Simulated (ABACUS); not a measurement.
# TbAu (Pm-3m) in ABACUS: notebook

Runs on TbAu. Level: PBE. Tasks: single point.

Everything below comes from runs of ABACUS 3.10.1. Logs are shortened: lines on timing, memory, paths and dates and some standing lists are left out, and cuts for length are marked.

**1. The crystal as given**

Symmetry: Pm-3m, No. 221, cubic system. Conventional cell: a = 3.576 Å, b = 3.576 Å, c = 3.576 Å, α = 90.00°, β = 90.00°, γ = 90.00°. Au (site symmetry m-3m) has 8 Tb at 3.10 Å as nearest neighbours. Tb (site symmetry m-3m) has 8 Au at 3.10 Å as nearest neighbours.

**2. Single point, PBE, collinear spin, ferromagnetic start**

File INPUT:

```
INPUT_PARAMETERS
suffix              TbAu
calculation         scf
basis_type          pw
pseudo_dir          ./
symmetry            1
dft_functional      pbe
ecutwfc             76
pseudo_rcut         10
nspin               2
nbands              19
ks_solver           dav
smearing_method     fd
smearing_sigma      0.00367493
scf_thr             1e-08
scf_nmax            100
mixing_type         broyden
mixing_beta         0.4
cal_force           1
cal_stress          1
kpar                4
```

File STRU:

```
ATOMIC_SPECIES
Au 196.9666 Au.upf
Tb 158.9254 Tb.upf

LATTICE_CONSTANT
1.8897261246

LATTICE_VECTORS
3.5760000000 0.0000000000 0.0000000000
0.0000000000 3.5760000000 0.0000000000
0.0000000000 0.0000000000 3.5760000000

ATOMIC_POSITIONS
Direct

Au
0.0
1
0.0000000000 0.0000000000 0.0000000000 1 1 1 mag 0

Tb
0.0
1
0.5000000000 0.5000000000 0.5000000000 1 1 1 mag 0
```

File KPT:

```
K_POINTS
0
Gamma
8 8 8 0 0 0
```

Potentials or basis: PseudoDojo NC SR 0.4.1 PBE standard, lanthanides 3+ (f in core), plane waves.

Run with:

```console
> OMP_NUM_THREADS=1 mpirun -np 4 abacus > log
```

running log:

```text
ABACUS v3.10.1

               Atomic-orbital Based Ab-initio Computation at UStc

 ------------------------------------------------------------------------------------

 READING GENERAL INFORMATION
                           global_out_dir = OUT.TbAu/
                           global_in_card = INPUT
                               pseudo_dir = ./
                              orbital_dir =
                                    DSIZE = 4
                                    GSIZE = 1
[... 5 lines left out ...]

 READING ATOM TYPE 1
                               atom label = Au
                      L=0, number of zeta = 1
                      L=1, number of zeta = 1
                      L=2, number of zeta = 1
             number of atom for this type = 1
               magnetization of element 1 = 0

 READING ATOM TYPE 2
                               atom label = Tb
                      L=0, number of zeta = 1
                      L=1, number of zeta = 1
                      L=2, number of zeta = 1
             number of atom for this type = 1
               magnetization of element 2 = 0
          Autoset magnetism for this atom = 1
          Autoset magnetism for this atom = 1

                        TOTAL ATOM NUMBER = 2
DIRECT COORDINATES
    atom                   x                   y                   z     mag                  vx                  vy                  vz
taud_Au1            0.0000000000        0.0000000000        0.0000000000  1.0000        0.0000000000        0.0000000000        0.0000000000
taud_Tb1            0.5000000000        0.5000000000        0.5000000000  1.0000        0.0000000000        0.0000000000        0.0000000000

                          Volume (Bohr^3) = 308.595
                             Volume (A^3) = 45.729

 Lattice vectors: (Cartesian coordinate: in unit of a_0)
               +3.576                  +0                  +0
                   +0              +3.576                  +0
                   +0                  +0              +3.576
 Reciprocal vectors: (Cartesian coordinate: in unit of 2 pi/a_0)
            +0.279642                  -0                  +0
                   -0           +0.279642                  -0
                   +0                  -0           +0.279642
 The esolver type has been set to : ksdft_pw

                PAO radial cut off (Bohr) = 10

 Read in pseudopotential file is Au.upf
                     pseudopotential type = NC
          exchange-correlation functional = PBE
                 nonlocal core correction = 1
                        valence electrons = 19
                                     lmax = 3
                           number of zeta = 4
                     number of projectors = 7
                           L of projector = 0
                           L of projector = 0
                           L of projector = 1
                           L of projector = 1
                           L of projector = 2
                           L of projector = 2
                           L of projector = 3
                PAO radial cut off (Bohr) = 10

 Read in pseudopotential file is Tb.upf
                     pseudopotential type = NC
          exchange-correlation functional = PBE
                 nonlocal core correction = 1
                        valence electrons = 11
                                     lmax = 3
                           number of zeta = 4
                     number of projectors = 7
                           L of projector = 0
                           L of projector = 0
                           L of projector = 1
                           L of projector = 1
                           L of projector = 2
                           L of projector = 2
                           L of projector = 3
     initial pseudo atomic orbital number = 20
 The readin total magnetization is 2

 SETUP THE ELECTRONS NUMBER
            electron number of element Au = 19
      total electron number of element Au = 19
            electron number of element Tb = 11
      total electron number of element Tb = 11
            AUTOSET number of electrons:  = 30
                           occupied bands = 15
                                   NBANDS = 19
                                   NLOCAL = 18

%%%%%%%%%%%%%%%%%%%%%%%%%%%%%%%%%%%%%%%%%%%%%%%%%%%%%%%%%%%%%%%%%%%%%%%%%%%%%%%%%%%%%%%%%%%%%%%%%%%%%%%%%%
 Warning: the number of valence electrons in pseudopotential > 11 for Au: [Xe] 4f14 5d10 6s1
 Pseudopotentials with additional electrons can yield (more) accurate outcomes, but may be less efficient.
 If you're confident that your chosen pseudopotential is appropriate, you can safely ignore this warning.
%%%%%%%%%%%%%%%%%%%%%%%%%%%%%%%%%%%%%%%%%%%%%%%%%%%%%%%%%%%%%%%%%%%%%%%%%%%%%%%%%%%%%%%%%%%%%%%%%%%%%%%%%%

[... 63 lines left out ...]
                       right hand lattice = 1
(for reciprocal lattice: )
                             BRAVAIS TYPE = 1
                     BRAVAIS LATTICE NAME = 01. Cubic P (simple)
                                    ibrav = 1
                       right hand lattice = 1
(for k-lattice: )
                             BRAVAIS TYPE = 1
                     BRAVAIS LATTICE NAME = 01. Cubic P (simple)
                                    ibrav = 1
                       right hand lattice = 1
                        ROTATION MATRICES = 48
                               nkstot_ibz = 35
K-POINTS REDUCTION ACCORDING TO SYMMETRY
     IBZ    DIRECT_X    DIRECT_Y    DIRECT_Z  WEIGHT  ibz2bz
       1  0.00000000  0.00000000  0.00000000  0.0020       0
       2  0.12500000  0.00000000  0.00000000  0.0117       1
       3  0.25000000  0.00000000  0.00000000  0.0117       2
       4  0.37500000  0.00000000  0.00000000  0.0117       3
       5  0.50000000  0.00000000  0.00000000  0.0059       4
       6  0.12500000  0.12500000  0.00000000  0.0234       9
[... 22 lines left out ...]
      29  0.37500000  0.37500000  0.25000000  0.0469     155
      30  0.50000000  0.37500000  0.25000000  0.0469     156
[... 5 further k points ...]

                               nkstot now = 35
[... K-POINTS DIRECT COORDINATES: 35 rows ...]

           k-point number in this process = 9
       minimum distributed K point number = 8
[... stars of the k points ...]
                             nks(nspin=2) = 18
                          nkstot(nspin=2) = 70

[... K-POINTS CARTESIAN COORDINATES: 18 rows ...]

[... K-POINTS DIRECT COORDINATES: 18 rows ...]

 SETUP PLANE WAVES FOR WAVE FUNCTIONS
     energy cutoff for wavefunc (unit:Ry) = 76
              fft grid for wave functions = [ 40, 40, 40 ]
                    number of plane waves = 3959
                         number of sticks = 301

 PARALLEL PW FOR WAVE FUNCTIONS
     PROC   COLUMNS(POT)             PW
        1            301           3959
 --------------- sum -------------------
        1            301           3959

 SETUP NONLOCAL PSEUDOPOTENTIALS IN PLANE WAVE BASIS
 Au non-local projectors:
 projector 1 L=0
 projector 2 L=0
 projector 3 L=1
 projector 4 L=1
 projector 5 L=2
 projector 6 L=2
 projector 7 L=3
 Tb non-local projectors:
 projector 1 L=0
 projector 2 L=0
 projector 3 L=1
 projector 4 L=1
 projector 5 L=2
 projector 6 L=2
 projector 7 L=3
      TOTAL NUMBER OF NONLOCAL PROJECTORS = 50

 Init Non-Local PseudoPotential table :
 Init Non-Local-Pseudopotential done.

                                     npwx = 3483

 Make real space PAO into reciprocal space.
       max mesh points in Pseudopotential = 1001
     dq(describe PAO in reciprocal space) = 0.01
                                    max q = 1050

 number of pseudo atomic orbitals for Au is 4
WARNING: norm of atomic wavefunction # 4 of atomic type Au is 0.999951, renormalized

 number of pseudo atomic orbitals for Tb is 4
WARNING: norm of atomic wavefunction # 3 of atomic type Tb is 0.999439, renormalized
WARNING: norm of atomic wavefunction # 4 of atomic type Tb is 0.999197, renormalized

 -------------------------------------------
 SELF-CONSISTENT
 -------------------------------------------
                                 init_chg = atomic

 PW ALGORITHM --------------- ION=   1  ELEC=   1--------------------------------
 Notice: Threshold on eigenvalues was too large.
 hsover_error=0.3 > DRHO=0.282618
 Origin diag ethr = 0.01
 New diag ethr = 0.000942061
          total magnetism (Bohr mag/cell) = 0.191583
       absolute magnetism (Bohr mag/cell) = 0.195165
                        nelec for spin up = 15.0958
                      nelec for spin down = 14.9042

 Density error is 0.287889645138
                          Error Threshold = 0.000942061215232
----------------------------------------------------------
     Energy           Rydberg                 eV
----------------------------------------------------------
 E_KohnSham     -381.7488710352      -5193.9598511452
 E_Harris       -389.4040013730      -5298.1132426722
 E_Fermi        1.1559250611         15.7271672921
----------------------------------------------------------
[... 135 lines left out ...]
 Density error is 4.70777432196e-09
                          Error Threshold = 9.36932669182e-10
----------------------------------------------------------
     Energy           Rydberg                 eV
----------------------------------------------------------
 E_KohnSham     -381.8248408804      -5194.9934739164
 E_KS(sigma->0) -381.8244335092      -5194.9879313468
 E_Harris       -381.8243301838      -5194.9865255327
 E_band         -28.2201838837       -383.9552994262
 E_one_elec     -136.0258411874      -1850.7265153914
 E_Hartree      79.8600526760        1086.5517589732
 E_xc           -73.6795254747       -1002.4613723917
 E_Ewald        -251.9787121519      -3428.3462599672
 E_entropy(-TS) -0.0008147424        -0.0110851393
 E_descf        0.0000000000         0.0000000000
 E_exx          0.0000000000         0.0000000000
 E_Fermi        1.1454579075         15.5847543609
----------------------------------------------------------

 charge density convergence is achieved
 final etot is -5194.9934739 eV
 EFERMI = 15.584754361 eV

 STATE ENERGY(eV) AND OCCUPATIONS    NSPIN == 2
SPIN UP :
 1/9 kpoint (Cartesian) = 0.0000 0.0000 0.0000 (3407 pws)
       1       -90.8283     0.00195312
       2       -42.1430     0.00195312
       3       -42.1430     0.00195312
       4       -42.1430     0.00195312
       5       -30.7937     0.00195312
       6       -7.35991     0.00195312
[... 104 lines left out ...]
       6       -7.42608      0.0234375
[... 11 lines left out ...]
      18        18.7131    1.57447e-29
      19        20.1172    1.00425e-41

[... levels at 12 further k points ...]

------------------------------------------------------------------------------------------
 TOTAL-FORCE (eV/Angstrom)
------------------------------------------------------------------------------------------
                       Au1         0.0000000000         0.0000000000         0.0000000000
                       Tb1         0.0000000000         0.0000000000         0.0000000000
------------------------------------------------------------------------------------------

----------------------------------------------------------------
 TOTAL-STRESS (KBAR)
----------------------------------------------------------------
        25.5150587925        -0.0000000000        -0.0000000000
         0.0000000000        25.5150587925         0.0000000000
        -0.0000000000         0.0000000000        25.5150587925
----------------------------------------------------------------
 TOTAL-PRESSURE: 25.515059 KBAR

 --------------------------------------------
 !FINAL_ETOT_IS -5194.9934739164427810 eV
 --------------------------------------------
```

Wall time 19 s (4 MPI ranks of Intel Xeon Platinum 8488C (Sapphire Rapids), shared host); peak memory 0.48 GiB.

What came out:

```
Free energy            : -5194.9935 eV
Band gap on the k mesh : none (metal or under the smearing width)
Net moment             : 0.00 μB per cell
Absolute moment        : 0.00 μB per cell
```

Caveat: the magnetic or orbital state may not be the lowest; all typed moments are zero, and the program then starts from 1 μB on every atom; the 4f electrons are frozen in the core as for a trivalent ion, so they carry no moment and show no levels.

**3. Single point, PBE, collinear spin, ferromagnetic start (atoms moved at random, drawn with an rms of 0.05 Å)**

INPUT, as its differences from that of step 2:

```diff
@@ -20,2 +20,4 @@
 cal_stress          1
-kpar                4
+out_chg             1
+out_pot             2
+out_elf             1
```

STRU, as its differences from that of step 2:

```diff
@@ -18,3 +18,3 @@
 1
-0.0000000000 0.0000000000 0.0000000000 1 1 1 mag 0
+0.0027970000 0.0034520000 -0.0050920000 1 1 1 mag 0
 
@@ -23,2 +23,2 @@
 1
-0.5000000000 0.5000000000 0.5000000000 1 1 1 mag 0
+0.4982230000 0.5030830000 0.4995190000 1 1 1 mag 0
```

KPT is that of step 2.

Potentials or basis: PseudoDojo NC SR 0.4.1 PBE standard, lanthanides 3+ (f in core), plane waves.

Run with:

```console
> OMP_NUM_THREADS=1 mpirun -np 4 abacus > log
```

It took 2.3 min on 4 MPI ranks of Intel Xeon Platinum 8488C (Sapphire Rapids), shared host; peak memory 0.84 GiB.

It converged, with:

| Item | Value |
| --- | --- |
| Free energy | -5194.9928 eV |
| Largest force | 0.061 eV/Å |
| Band gap on the k mesh | none (metal or under the smearing width) |
| Net moment | 0.00 μB per cell |
| Absolute moment | 0.00 μB per cell |

Forces on the atoms (eV/Å):
```
Au  -0.043 -0.003  0.043
Tb   0.043  0.003 -0.043
```

Caveat: the magnetic or orbital state may not be the lowest; all typed moments are zero, and the program then starts from 1 μB on every atom; there are fewer bands than atomic start orbitals, so a level may be missed at k points of high symmetry; the 4f electrons are frozen in the core as for a trivalent ion, so they carry no moment and show no levels. Spin-orbit coupling is left out, which matters for the levels of Au, Tb.
